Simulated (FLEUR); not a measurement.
Crystal: GeSe.

```xyz
8
Lattice="10.7900 0.0000 0.0000 0.0000 3.8200 0.0000 0.0000 0.0000 4.3800" Properties=species:S:1:pos:R:3 pbc="T T T"
Se    1.5969    0.9550    2.2031
Se    6.9919    0.9550    4.3669
Se    3.7981    2.8650    0.0131
Se    9.1931    2.8650    2.1769
Ge    9.4844    0.9550    0.4643
Ge    4.0894    0.9550    1.7257
Ge    6.7006    2.8650    2.6543
Ge    1.3056    2.8650    3.9157
```

Base run:

```yaml
Program: FLEUR MaX-R8.1 (later development tree)
Functional: LDA exchange alone (X-alpha)
Potentials_or_basis: all-electron
Basis: FLAPW
Kmax: 4.41 1/bohr
k_mesh: 3 × 7 × 6
Occupations: fermi-dirac, width 0.05 eV
Spin: no spin polarisation
```

Its results: band gap on the k mesh 0.51 eV, indirect (least direct gap 0.62 eV).

The run is repeated on the same cell with these changes: functional from LDA exchange alone (X-alpha) to LDA. What comes out?

Band gap on the k mesh 0.58 eV, indirect (least direct gap 0.68 eV).

A k mesh can miss the band edges.

Wall-clock times with 8 atoms in the input: Xalpha band structure, 27 min; LDA band structure, 30 min. They ran on one thread of Arm Neoverse V1. The times give a sense of scale, and aren't a controlled comparison. The hosts were shared, so the times are rough.
